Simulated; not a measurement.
# From a trial cell to the properties of Sn (beta)

**The experiment.** The Crystallography Open Database holds a measured cell of tetragonal Sn (space group I4_1/amd) at 298 K (2016, doi:10.1039/c6dt01074a): a, c = 5.832, 3.182 Å, 27.06 Å³/atom.

Computed with an electronic-structure code (plane waves, PAW, 500 eV cutoff): r²SCAN, scalar-relativistic, no spin polarisation, Γ-centred 14×14×14 mesh, 0.05 eV Gaussian smearing; PAW files: the program's generated set soft_2.

The first cell, 0 % under the database's volume:

```cif
data_structure
_symmetry_space_group_name_H-M 'P 1'
_symmetry_Int_Tables_number 1
_cell_length_a 4.4200
_cell_length_b 4.4200
_cell_length_c 4.4200
_cell_angle_alpha 97.444
_cell_angle_beta 97.444
_cell_angle_gamma 137.806
_cell_volume 54.11
loop_
_atom_site_label
_atom_site_type_symbol
_atom_site_fract_x
_atom_site_fract_y
_atom_site_fract_z
_atom_site_occupancy
Sn1 Sn 0.75000 0.25000 0.50000 1
Sn2 Sn 0.00000 0.00000 0.00000 1
```

The first steps of the search for zero pressure:

```tsv
run	level	k-mesh	kind	V (Å³/atom)	P (GPa)	gap on the mesh (eV)
1	PBE, 420 eV	8×8×8	cell and atoms relaxed	28.52	-0.1	metal
2	r²SCAN	14×14×14	shape and atoms relaxed, volume fixed	28.52	-1.6	metal
```

(1) At which volume does r²SCAN reach zero pressure?

Answer:

(1) 27.56 Å³/atom, about 1.9 % over the start.

The steps that followed:

```tsv
run	level	k-mesh	kind	V (Å³/atom)	P (GPa)	E − E(final) (meV/atom)	gap on the mesh (eV)
3	r²SCAN	14×14×14	shape and atoms relaxed, volume fixed	28.21	-1.1	2.3	metal
4	r²SCAN	14×14×14	shape and atoms relaxed, volume fixed	27.56	0.0	0.0	metal
```

The cell is relaxed to zero pressure at this level.

The final structure (symmetry read at 0.01 Å). The structure is tetragonal, space group I4_1/amd (No. 141). Conventional cell: a = 5.850 Å, b = 5.850 Å, c = 3.221 Å, α = 90.00°, β = 90.00°, γ = 90.00°. Sn (site symmetry -4m2) has 6 Sn at 3.03 to 3.22 Å as nearest neighbours. (Neighbours are counted to 15 % beyond the shortest distance.)

| atom | site | symmetry | x | y | z |
| --- | --- | --- | --- | --- | --- |
| Sn | 4a | -4m2 | 0.0000 | 0.5000 | 0.2500 |

- At the final geometry the gap, band path included, is zero (metallic).
- The runs in the table took roughly 5 core-minutes.

**Comparison.** The computed cell (5.850, 3.221 Å, 27.56 Å³/atom) differs from the database's by +1.8 % in volume, about +0.6 % in length. The axes miss by +0.3 %, +1.2 %. The static lattice lacks zero-point motion and thermal expansion, so this level's own overestimate is larger than the figure.
